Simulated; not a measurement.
The system is EuSi3Rh.

```
Eu Rh Si
1.0
    -2.10541    2.10541    4.94248
     2.10541   -2.10541    4.94248
     2.10541    2.10541   -4.94248
Eu Rh Si
1 1 3
Direct
  0.00260 0.00260 0.00000
  0.65464 0.65464 0.00000
  0.76335 0.26335 0.50000
  0.26335 0.76335 0.50000
  0.41406 0.41406 0.00000
```

The cell comes from a database or a generator and needn't be the stable form of this composition.

* Program: an electronic-structure code
* Task: single point
* Functional: PBE
* Potentials or basis: built-in PAW
* Cutoff: 420 eV (not typed: the program's choice for these potentials)
* k mesh: 9 × 9 × 9
* Occupations: fermi-dirac, width 0.05 eV
* Spin: collinear spin, ferromagnetic start
* Starting moments: [7.0, 0.6, 0.0, 0.0, 0.0] μB

On this cell: pressure 0.6 GPa; largest force 0.107 eV/Å; net moment 6.67 μB per cell; site moments Eu +6.59; Rh -0.02; Si -0.02, -0.01 μB; band gap on the k mesh none (metal or under the smearing width).

The same run follows on a disturbed copy (atoms moved at random, drawn with an rms of 0.05 Å):

```
Eu Rh Si
1.0
    -2.10541    2.10541    4.94248
     2.10541   -2.10541    4.94248
     2.10541    2.10541   -4.94248
Eu Rh Si
1 1 3
Direct
  0.00286 0.00282 0.00585
  0.66465 0.66323 0.00986
  0.75516 0.24700 0.47916
  0.26973 0.76171 0.50716
  0.41287 0.40542 0.98922
```

What does the disturbed cell give?

The energy (extrapolated to zero smearing) moves by +15.4 meV/atom; pressure 1.5 GPa; largest force 1.392 eV/Å; net moment 6.67 μB per cell; site moments Eu +6.58; Rh -0.02; Si -0.01, -0.02 μB; band gap on the k mesh none (metal or under the smearing width).

Forces in eV/Å, atoms in the order of the input:
```
Eu  -0.206 -0.013  0.085
Rh  -0.974  0.047 -0.994
Si   1.027  0.071  0.427
Si  -0.129 -0.174  0.303
Si   0.281  0.068  0.179
```

Stress tensor (GPa, compression positive):
```
 2.13 -0.04  1.46
-0.04  1.58 -0.10
 1.46 -0.10  0.77
```

Caveats: spin-orbit coupling is left out, which moves the levels of the heavy elements; without U or exact exchange the f levels are misplaced, which can close gaps and shift moments and volumes.

Of two timed runs behind this (PBE single point; inputs of 5 atoms), the shorter needed 38 s of wall time and the longer 2.8 min, on 2 threads of AMD EPYC 7B13 (Zen 3). Launch command: `dft run input.yaml --threads 2 --pin off --max-ram 5120MiB --backend cpu --events-out ev --progress --plain --runs-dir out`. The hosts were shared, so the times are rough. The program was a development build.
